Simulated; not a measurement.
Crystal: TlCl.

```
Tl Cl
1.0
     3.83400    0.00000    0.00000
     0.00000    3.83400    0.00000
     0.00000    0.00000    3.83400
Tl Cl
1 1
Direct
  0.00000 0.00000 0.00000
  0.50000 0.50000 0.50000
```

```yaml
Program: an electronic-structure code
Task: relaxation of cell and atoms
Functional: PBE
Dispersion: D3(BJ)
Potentials_or_basis: all-electron LAPW, scalar-relativistic
Basis_error_allowed: 0.001 eV/atom
k_mesh: 7 × 7 × 7
Occupations: tetrahedron
Spin: no spin polarisation
```

At the start: volume 28.18 Å³/atom.

Problem. Where does the relaxation end?

Solution. Over 8 steps the energy falls by 17.7 meV/atom and the volume is 30.06 Å³/atom (+6.7 %); space group Pm-3m (No. 221, to 0.05 Å).

Step by step:
```
step  energy change (eV)  largest force (eV/Å)  volume (Å³)
   1              0.0000                0.0000        56.36
   2             -0.0023                0.0000        56.96
   3             -0.0164                0.0000        58.28
   4             -0.0240                0.0000        61.91
   5             -0.0349                0.0000        60.46
   6             -0.0353                0.0000        59.96
   7             -0.0355                0.0000        60.13
   8             -0.0354                0.0000        60.13
```

Final structure:
```yaml
crystal:
  lattice:
    - [3.91764, 0.00000, 0.00000]
    - [0.00000, 3.91764, 0.00000]
    - [0.00000, 0.00000, 3.91764]
  atoms:
    - { symbol: Tl, position: [0.00000, 0.00000, 0.00000] }
    - { symbol: Cl, position: [0.50000, 0.50000, 0.50000] }
```

Caveat: with tetrahedron occupations forces and stress needn't match the slope of the energy.

The PBE+D3(BJ) cell relaxation behind this (2 atoms in its input) took 20 s of wall time on one thread of Arm Neoverse V2, with a peak memory of 0.27 GiB. Launch command: `dft run input.yaml --threads 1 --pin off --max-ram 3072MiB --backend cpu --events-out ev --progress --plain --runs-dir out`. The host was shared with other jobs. The program was a development build.
